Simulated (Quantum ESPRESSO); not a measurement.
CuO, 4 atoms in the cell. The typed cell holds 4 atoms: a = 2.880 Å, b = 2.880 Å, c = 5.176 Å, α = 89.81°, β = 89.81°, γ = 89.22°. The cell comes from a database or a generator and needn't be the stable form of this composition.

- Program: Quantum ESPRESSO 7.5
- Task: single point
- Functional: PBE0
- Potentials or basis: SG15 PBE 1.2
- Cutoff: 1197 eV
- Density cutoff: 4789 eV
- k mesh: 3 × 3 × 2
- Occupations: fermi-dirac, width 0.05 eV
- Spin: no spin polarisation
- q mesh for exact exchange: 3 × 3 × 2
- Cutoff for exact exchange: 2394.6 eV
- Mixing beta: 0.5
- Most SCF iterations: 120
- SCF threshold: 1e-07 Ry

Potentials or basis: SG15 PBE 1.2.

Command:

```sh
$ OMP_NUM_THREADS=1 mpirun -n 2 pw.x -in pw.in > pw.out
```

Hardware: 2 MPI ranks on Arm Neoverse V1 (shared host).

Q: Estimate the wall time of this run.

A: It took 19 min on 2 MPI ranks on Arm Neoverse V1, with other jobs on the host, peak memory 0.42 GiB a rank. Counts: scf iterations 53, k pools 1, bands 32, k points 10, g dense 32311.
